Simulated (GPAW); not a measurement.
The system is CdSe (Cadmoselite).

```xyz
4
Lattice="4.3000 0.0000 0.0000 -2.1500 3.7239 0.0000 0.0000 0.0000 7.0200" Properties=species:S:1:pos:R:3 pbc="T T T"
Cd    2.1500    1.2413    3.5100
Cd    0.0000    2.4826    0.0000
Se    2.1500    1.2413    6.2127
Se    0.0000    2.4826    2.7027
```

* Program: GPAW 26.7.0
* Task: relaxation of cell and atoms
* Functional: PBEsol
* Potentials or basis: PAW data sets generated in the run's folder for this functional
* Cutoff: 600 eV
* Basis: pw
* k mesh: 5 × 5 × 3
* Occupations: fermi-dirac, width 0.05 eV
* Spin: no spin polarisation

At the start: pressure 0.0 GPa; volume 28.10 Å³/atom.

Question: Where does the relaxation end?

Answer: Over 10 steps the energy falls by 4.7 meV/atom and the volume is 28.01 Å³/atom (-0.3 %); space group P6_3mc (No. 186, to 0.05 Å).

The path:
```tsv
step	energy change (eV)	largest force (eV/Å)	pressure (GPa)	volume (Å³)
1	0.0000	0.2690	0.00	112.41
2	-0.0048	0.2352	-0.02	112.41
3	-0.0181	0.0273	-0.08	112.37
4	-0.0184	0.0117	-0.08	112.36
5	-0.0184	0.0093	-0.07	112.34
6	-0.0186	0.0045	0.03	112.14
7	-0.0187	0.0031	0.08	112.04
8	-0.0187	0.0022	0.10	111.99
9	-0.0187	0.0056	0.09	112.00
10	-0.0188	0.0089	0.07	112.05
```

Final structure:
```cif
data_structure
_symmetry_space_group_name_H-M 'P 1'
_symmetry_Int_Tables_number 1
_cell_length_a 4.2984
_cell_length_b 4.2984
_cell_length_c 7.0027
_cell_angle_alpha 90.000
_cell_angle_beta 90.000
_cell_angle_gamma 120.000
_cell_volume 112.05
loop_
_atom_site_label
_atom_site_type_symbol
_atom_site_fract_x
_atom_site_fract_y
_atom_site_fract_z
_atom_site_occupancy
Cd1 Cd 0.66667 0.33333 0.50438 1
Cd2 Cd 0.33333 0.66667 0.00438 1
Se1 Se 0.66667 0.33333 0.88061 1
Se2 Se 0.33333 0.66667 0.38061 1
```

Caveat: the real-space grid changes only in steps as the cell moves.

Time and hardware: a run of the PBEsol cell relaxation behind this (4 atoms in its input) took 2.1 min of wall time on one thread of Intel Xeon 6975P-C (Granite Rapids). The host was shared with other jobs, which can slow a run.
